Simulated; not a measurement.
## XPS core lines in Na₂MoO₄

Cell: a Materials Project structure (computed, not necessarily an observed phase), taken as it stands; a hole's nearest image is 6.4 Å away.

Space group Fd-3m:1 (No. 227); a = 9.0313 Å.

| site | Wyckoff | site symmetry | x | y | z |
| --- | --- | --- | --- | --- | --- |
| Na1 | 16d | .-3m | 0.1250 | 0.1250 | 0.6250 |
| Mo5 | 8a | -43m | 0.5000 | 0.5000 | 0.0000 |
| O7 | 32e | .3m | 0.8633 | 0.8633 | 0.3633 |

One atom of each set is listed; the run and its k-mesh use a cell of 14 atoms with edges of 6.39, 6.39, 6.39 Å.

Level of theory: DFT, PBE, plane waves and PAW, scalar-relativistic, 420 eV cutoff, Γ-centred 4×4×4 k-points, fixed occupations.

Each value is a total-energy difference between the cell with one core hole and the ground state (ΔSCF), counted from the top of the valence band. The valence electrons get no spin in the cell with the hole, so they can't polarise against the unpaired core electron; that puts absolute values high, by some tenths of an eV and in some cases by about 1 eV. The periodic images are corrected with the calculated ε∞ = 2.93.

(1) What binding energies does the calculation give for Na 1s, Mo 3d, O 1s?

The program doubts some values: the cell is too small to check the potential alignment. Absolute PBE values can be off by an eV or more, and the 3d and 4f lines of heavy atoms by several eV. Multiplets, satellites and widths aren't calculated.

The largest force is 0.3 eV/Å, so the atoms aren't at the calculated equilibrium and relaxing them would move these values.

Answers

(1) 

```csv
line,atom,first shell,E_B (eV),j = l + ½ / j = l − ½ (eV)
Na 1s,1,6 O at 2.37 Å,1067.2,–
Mo 3d,5,4 O at 1.77 Å,228.8,227.5 / 230.7
O 1s,7,1 Mo at 1.77 Å; also 3 Na at 2.37 Å,527.5,–
```

For p, d and f shells E_B is the weighted mean of the two lines, whose splitting comes from the free atom's Dirac orbitals.

Time and hardware: the run behind this (14 atoms in its input) took 56 s of wall time on one thread of Arm Neoverse V1. Command: `dft run input.yaml --threads 1 --pin off --max-ram 2560MiB --backend cpu --events-out ev --progress --plain --runs-dir out`. The host was shared, so the time is rough. The program was a development build.
